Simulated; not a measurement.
CrBr2 under changes of volume

One of the cells (29.557 Å³/atom); the others are scaled copies at fixed shape and fractional positions:

```
CELL_PARAMETERS angstrom
3.74467 -1.83106 0.00000
3.74467 1.83106 0.00000
-0.72685 0.00000 6.46595
ATOMIC_POSITIONS crystal
Br 0.35423 0.35423 0.76677
Br 0.64577 0.64577 0.23323
Cr 0.00000 0.00000 0.00000
```

The cell is a database's computed one.

```yaml
Program: an electronic-structure code
Functional: r2SCAN
Potentials_or_basis: all-electron LAPW, scalar-relativistic
Cutoff: 250 eV (chosen from the basis error)
Basis_error_allowed: 0.002 eV/atom
k_mesh: 8 × 8 × 4
Occupations: fermi-dirac, width 0.05 eV
Spin: collinear spin, ferromagnetic start
Starting_moments: "[0.0, 0.0, 3.0] μB"
```

```csv
volume (Å³/atom),energy over the lowest point (meV/atom),pressure (GPa),largest force (eV/Å)
27.783,?,?,?
28.374,1.86,1.0,0.211
28.966,0.00,0.1,0.062
29.557,1.22,-0.7,0.101
30.148,5.21,-1.4,0.231
30.739,11.69,-2.1,0.353
31.330,20.35,-2.6,0.467
```

Question: What does the run at 27.783 Å³/atom give?

Answer: Energy over the lowest point 7.19 meV/atom; pressure 2.0 GPa; largest force 0.379 eV/Å.

Worked out: A Birch-Murnaghan fit of order 3 (a polynomial in V^(-2/3)) to the other rows has its minimum at 29.02 Å³/atom with B0 = V·E''(V) = 41 GPa and B' = 4.5 at fixed shape and positions, which overstates the stiffness. It gives 7.19 meV/atom at 27.783 Å³/atom, against the run's 7.19, and -dE/dV = 2.0 GPa, against 2.0.

Energies are extrapolated to zero smearing.

Cost: 7 timed runs behind this (r2SCAN single point; inputs of 3 atoms) needed 44 to 46 s of wall time each (median 45 s), on 4 threads of Intel Xeon Platinum 8259CL (Skylake/Cascade Lake). Launch command: `dft run input.yaml --threads 4 --pin off --max-ram 12288MiB --backend cpu --events-out ev --progress --plain --runs-dir out`. The hosts were shared, so the times are rough. The program was a development build.
